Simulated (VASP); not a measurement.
# LiAg (Pm-3m) in VASP: electric field gradients with PBEsol

Aim: the electric field gradients of LiAg with PBEsol.

Program: VASP 6.6.1. These are calculated values, not measurements. Logs are shortened: lines on timing, memory, paths and dates and some standing lists are left out, and cuts for length are marked.

## (1) The undisturbed crystal

It takes space group Pm-3m (No. 221, cubic). The conventional cell has a = 3.123 Å, b = 3.123 Å, c = 3.123 Å, α = 90.00°, β = 90.00°, γ = 90.00°. Li (site symmetry m-3m) has 8 Ag at 2.70 Å as nearest neighbours. Ag (site symmetry m-3m) is surrounded by 8 Li at 2.70 Å.

The cell comes from a database or a generator and needn't be the stable form of this composition.

## (2) Electric field gradients, PBEsol (functional pbesol, volume scaled by 0.96, PAW files)

Contents of INCAR:

```
SYSTEM = LiAg
PREC     = Accurate       ! precision mode
ENCUT    = 520            ! plane-wave cutoff, eV
EDIFF    = 1E-8           ! SCF threshold, eV
ISMEAR   = -1             ! smearing method
SIGMA    = 0.05           ! smearing width, eV
LREAL    = .False.        ! projectors in reciprocal space
LASPH    = .True.         ! aspherical terms in the spheres
NELM     = 100            ! most SCF steps
ALGO     = Fast           ! electronic algorithm
ISIF     = 2              ! what is computed and relaxed
LWAVE    = .False.        ! write WAVECAR
LCHARG   = .False.        ! write CHGCAR
GGA      = PS             ! functional
LEFG     = .True.       
NBANDS   = 14             ! bands
```

Contents of KPOINTS:

```
regular mesh
0
Gamma
  12 12 12
  0 0 0
```

Contents of POSCAR:

```
LiAg
1.0
    3.0805359627      0.0000000000      0.0000000000
    0.0000000000      3.0805359627      0.0000000000
    0.0000000000      0.0000000000      3.0805359627
Li Ag
1 1
Direct
    0.5000000000      0.5000000000      0.5000000000
    0.0000000000      0.0000000000      0.0000000000
```

Potentials or basis: VASP PAW PBE potentials, release 64 (Li_sv, Ag).

The run is started by

```
$ cat potpaw_PBE.64/Li_sv/POTCAR potpaw_PBE.64/Ag/POTCAR > POTCAR
$ mpirun -np 1 vasp_std > vasp.out
```

OUTCAR:

```text
SYSTEM = LiAg
   PREC = Accurate
   ENCUT = 520
   EDIFF = 1E-8
   ISMEAR = -1
   LREAL = .False.
   LASPH = .True.
   NELM = 100
   ISIF = 2
   GGA = PS

 ion  position               nearest neighbor table
   1  0.500  0.500  0.500-   2 2.67   2 2.67   2 2.67   2 2.67   2 2.67   2 2.67   2 2.67   2 2.67

   2  0.000  0.000  0.000-   1 2.67   1 2.67   1 2.67   1 2.67   1 2.67   1 2.67   1 2.67   1 2.67

  LATTYP: Found a simple cubic cell.
 ALAT       =     3.0805359627

  Lattice vectors:

 A1 = (   3.0805359627,   0.0000000000,   0.0000000000)
 A2 = (   0.0000000000,   3.0805359627,   0.0000000000)
 A3 = (   0.0000000000,   0.0000000000,   3.0805359627)

Analysis of symmetry for initial positions (statically):
=====================================================================
 Subroutine PRICEL returns:
 Original cell was already a primitive cell.

 Routine SETGRP: Setting up the symmetry group for a
 simple cubic supercell.

 Subroutine GETGRP returns: Found 48 space group operations
 (whereof 48 operations were pure point group operations)
 out of a pool of 48 trial point group operations.

The static configuration has the point symmetry O_h .

Analysis of symmetry for dynamics (positions and initial velocities):
=====================================================================
 Subroutine PRICEL returns:
 Original cell was already a primitive cell.

 Routine SETGRP: Setting up the symmetry group for a
 simple cubic supercell.

 Subroutine GETGRP returns: Found 48 space group operations
 (whereof 48 operations were pure point group operations)
 out of a pool of 48 trial point group operations.

The dynamic configuration has the point symmetry O_h .

 Subroutine INISYM returns: Found 48 space group operations
 (whereof 48 operations are pure point group operations),
 and found     1 'primitive' translations

----------------------------------------------------------------------------------------

                                     Primitive cell

  volume of cell :      29.2334

  direct lattice vectors                    reciprocal lattice vectors
     3.080535963  0.000000000  0.000000000     0.324618836  0.000000000  0.000000000
     0.000000000  3.080535963  0.000000000     0.000000000  0.324618836  0.000000000
     0.000000000  0.000000000  3.080535963     0.000000000  0.000000000  0.324618836

  length of vectors
[... 140 lines left out ...]
  band No.  band energies     occupation
      1     -39.1510      2.00000
      2      -0.6441      2.00000
      3       0.1823      2.00000
      4       0.1823      2.00000
      5       1.8090      2.00000
      6       1.8090      2.00000
      7       1.8090      2.00000
      8      12.9323      0.00000
      9      12.9323      0.00000
     10      12.9323      0.00000
     11      18.0000      0.00000
     12      18.0000      0.00000
     13      23.1011      0.00000
     14      27.5585      0.00000
[... 377 lines left out ...]
      1     -39.1392      2.00000
      2       0.4164      2.00000
      3       0.4951      2.00000
      4       1.3376      2.00000
      5       1.4595      2.00000
      6       1.6881      2.00000
      7       3.9584      2.00000
      8       6.4554      0.00001
      9      10.8075      0.00000
     10      13.9057      0.00000
     11      17.6700      0.00000
     12      20.8377      0.00000
     13      21.3617      0.00000
     14      21.5288      0.00000

 [... further k-points ...]

------------------------ aborting loop because EDIFF is reached ----------------------------------------

  FORCE on cell =-STRESS in cart. coord.  units (eV):
  Direction    XX          YY          ZZ          XY          YZ          ZX
  --------------------------------------------------------------------------------------
  -------------------------------------------------------------------------------------
  Total        0.2210730      0.2210730      0.2210730     -0.0000000      0.0000000     -0.0000000
  in kB       12.1162305     12.1162305     12.1162305     -0.0000000      0.0000000     -0.0000000
  external PRESSURE =      12.1162305 kB  Pullay stress =       0.0000000 kB

 VOLUME and BASIS-vectors are now :
 -----------------------------------------------------------------------------
  energy-cutoff  :      520.00
  volume of cell :       29.23
      direct lattice vectors                 reciprocal lattice vectors
     3.080535963  0.000000000  0.000000000     0.324618836  0.000000000  0.000000000
     0.000000000  3.080535963  0.000000000     0.000000000  0.324618836  0.000000000
     0.000000000  0.000000000  3.080535963     0.000000000  0.000000000  0.324618836

 POSITION                                       TOTAL-FORCE (eV/Angst)
 -----------------------------------------------------------------------------------
      1.54027      1.54027      1.54027         0.000000      0.000000      0.000000
      0.00000      0.00000      0.00000         0.000000      0.000000      0.000000
 -----------------------------------------------------------------------------------
    total drift:                                0.000000      0.000000     -0.000000

  FREE ENERGIE OF THE ION-ELECTRON SYSTEM (eV)
  ---------------------------------------------------
  free  energy   TOTEN  =        -5.6423657579 eV

  energy  without entropy=       -5.6362623868  energy(sigma->0) =       -5.63931407

 Electric field gradients (V/A^2)
---------------------------------------------------------------------
 ion       V_xx      V_yy      V_zz      V_xy      V_xz      V_yz
---------------------------------------------------------------------
   1       0.000     0.000    -0.000    -0.000    -0.000     0.000
   2      -0.000    -0.000     0.000    -0.000     0.000    -0.000
---------------------------------------------------------------------

 Electric field gradients after diagonalization (V/A^2)
 (convention: |V_zz| > |V_xx| > |V_yy|)
----------------------------------------------------------------------
 ion       V_xx      V_yy      V_zz     asymmetry (V_yy - V_xx)/ V_zz
----------------------------------------------------------------------
   1       0.000    -0.000     0.000      -1.097
   2       0.000    -0.000    -0.000       0.471
----------------------------------------------------------------------

           NMR quadrupolar parameters

 Cq : quadrupolar parameter    Cq=e*Q*V_zz/h
 eta: asymmetry parameters     (V_yy - V_xx)/ V_zz
 Q  : nuclear electric quadrupole moment in mb (millibarn)
----------------------------------------------------------------------
 ion       Cq(MHz)       eta       Q (mb)
----------------------------------------------------------------------
   1       0.000      -1.097       1.000
   2      -0.000       0.471       1.000
----------------------------------------------------------------------
```

Wall time 25 s (1 thread of AMD EPYC 9R45 (Zen 5), shared host); peak memory 0.12 GiB.

Results:

| Item | Value |
| --- | --- |
| Free energy | -5.6424 eV |
| Band gap on the k mesh | none (metal or under the smearing width) |

Levels at points of the mesh, in eV from the Fermi level:
```
           k point  band 5  band 6  band 7  band 8  band 9  band 10
(0.00, 0.00, 0.00)   -4.04   -4.04   -4.04    7.09    7.09     7.09
(0.50, 0.00, 0.00)   -4.65   -3.98   -1.63   -1.47   11.73    11.99
(0.50, 0.50, 0.00)   -4.50   -3.51   -0.04   -0.04    2.70     7.23
(0.50, 0.50, 0.50)   -3.47   -3.47    4.48    4.48    4.48     6.60
```

Electric field gradients, principal values (V/Å²):
| atom | Vxx | Vyy | Vzz |
| --- | --- | --- | --- |
| 1 Li | 0.000 | 0.000 | 0.000 |
| 2 Ag | 0.000 | 0.000 | 0.000 |

Caveat: the cutoff is under 1.25 times the usual one of these potentials, so pressure, stress and relaxed cells hold a basis-set (Pulay) error; the PAW data sets were made with another functional, which shifts forces and pressure a little.
